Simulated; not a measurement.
Runs of the program on CuCl2. The structure is tetragonal, space group I4/mmm (No. 139). Conventional cell: a = 4.510 Å, b = 4.510 Å, c = 13.720 Å, α = 90.00°, β = 90.00°, γ = 90.00°. Cu (site symmetry 4/mmm) is surrounded by 4 Cl at 2.25 Å. Cl (site symmetry mmm) has 2 Cu at 2.25 Å as nearest neighbours. Measurements of this composition are mostly on another form, of space group No. 12.

| level | cutoff (eV) | gap on the mesh (eV) | pressure (GPa) |
| --- | --- | --- | --- |
| LDA | 420 | none | (a) |
| r2SCAN | 500 | none | (b) |
| PBEsol | 420 | none | -0.9 |
| BLYP | 420 | none | 1.5 |
| RPBE | 420 | none | 1.2 |
| revPBE | 420 | none | 1.0 |

Alike in all rows: task band structure; potentials or basis built-in PAW; no spin polarisation; cell as given; k mesh 8 × 8 × 8; smearing fermi-dirac 0.05 eV.

**Question.** Estimate the missing entries.

**Answer.** (a) -1.9; (b) -0.3.

Caveats: an odd number of electrons without spin polarisation forces a metal; a magnetic or distorted state may lie lower; the run has no spin polarisation; semilocal functionals often make such compounds metallic where correlation or magnetic order opens a gap, which also shifts bond lengths; the PAW data sets come from PBE, with cores solved anew for the run's functional, which leaves a small shift of forces and pressure.

A gap of «none» marks a metal or a gap under the smearing width.

Runs at the PBE level aren't shown here.

Wall times with 3 atoms in the input: LDA band structure, 9.4 s; PBEsol band structure, 9.4 s; revPBE band structure, 9.8 s; BLYP band structure, 10 s; RPBE band structure, 13 s; r2SCAN band structure, 24 s. They ran on 2 threads of Arm Neoverse V2. This isn't a like-for-like benchmark. The hosts were shared, so the times are rough. The program was a development build.
